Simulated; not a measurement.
Crystal: Mn3Si.

```xyz
4
Lattice="0.0000 2.8610 2.8610 2.8610 0.0000 2.8610 2.8610 2.8610 0.0000" Properties=species:S:1:pos:R:3 pbc="T T T"
Mn    4.2915    4.2915    4.2915
Mn    1.4305    1.4305    1.4305
Mn    2.8610    2.8610    2.8610
Si    0.0000    0.0000    0.0000
```

Base run:

* Program: an electronic-structure code
* Functional: PBE
* Potentials or basis: built-in PAW
* Cutoff: 420 eV (not typed: the program's choice for these potentials)
* k mesh: 7 × 7 × 7
* Occupations: fermi-dirac, width 0.05 eV
* Spin: collinear spin, ferromagnetic start
* Starting moments: [5.0, 5.0, 5.0, 0.0] μB
* Fixed moment: 15 μB

Its results: pressure 95.5 GPa; site moments Mn +4.15, +4.28; Si +0.46 μB.

The run is repeated on the same cell with these changes: fixed moment from 15 μB to 3 μB; moments at the start from [5.0, 5.0, 5.0, 0.0] to [1.0, 1.0, 1.0, 0.0]. What comes out?

Pressure -12.0 GPa; site moments Mn +0.54, +1.85; Si -0.01 μB.

Caveats: the total moment is fixed, so each spin has its own Fermi level; the thresholds are loose for stress; the pressure on the cell as given is tens of GPa (some runs).

Cost: of two timed runs behind this (PBE single point; inputs of 4 atoms), the shorter took 3.6 s of wall time and the longer 3.9 s, on 2 threads of Arm Neoverse V1. The hosts were shared, so the times are rough. The program was a development build.
